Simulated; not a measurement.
The system is TiNi.

```
Ni Ti
1.0
     2.98807    0.00000    0.00000
     0.00000    2.98807    0.00000
     0.00000    0.00000    2.98807
Ni Ti
1 1
Direct
  0.00000 0.00000 0.00000
  0.50000 0.50000 0.50000
```

The cell comes from a database or a generator and needn't be the stable form of this composition.

Base run:

- Program: an electronic-structure code
- Functional: PBE
- Potentials or basis: built-in PAW
- Cutoff: 420 eV (not typed: the program's choice for these potentials)
- k mesh: 7 × 7 × 7
- Occupations: fermi-dirac, width 0.05 eV
- Spin: collinear spin, antiferromagnetic start
- Starting moments: [1.0, -1.0] μB
- Hubbard terms: Ni d U = 2 eV, Ti d U = 2 eV

Its results: band gap on the k mesh none (metal or under the smearing width); pressure 6.6 GPa; net moment -0.37 μB per cell.

The run is repeated on the same cell with these changes: hubbard terms from Ni d U = 2 eV, Ti d U = 2 eV to none; hubbard projectors from ortho-atomic (the default) to none. What comes out?

Band gap on the k mesh none (metal or under the smearing width); pressure 3.6 GPa; net moment 0.00 μB per cell.

Caveats: the starting moments weren't kept; the magnetic or orbital state may not be the lowest (some runs); the U is typed as a test and isn't derived for this compound (some runs).

Time and hardware: of two timed runs behind this (inputs of 2 atoms), the shorter took 4.3 s of wall time and the longer 4.4 s, on 2 threads of Arm Neoverse V1. Launch command: `dft run input.yaml --threads 2 --pin off --max-ram 5632MiB --backend cpu --events-out ev --progress --plain --runs-dir out`. The hosts were shared, so the times are rough. The program was a development build.
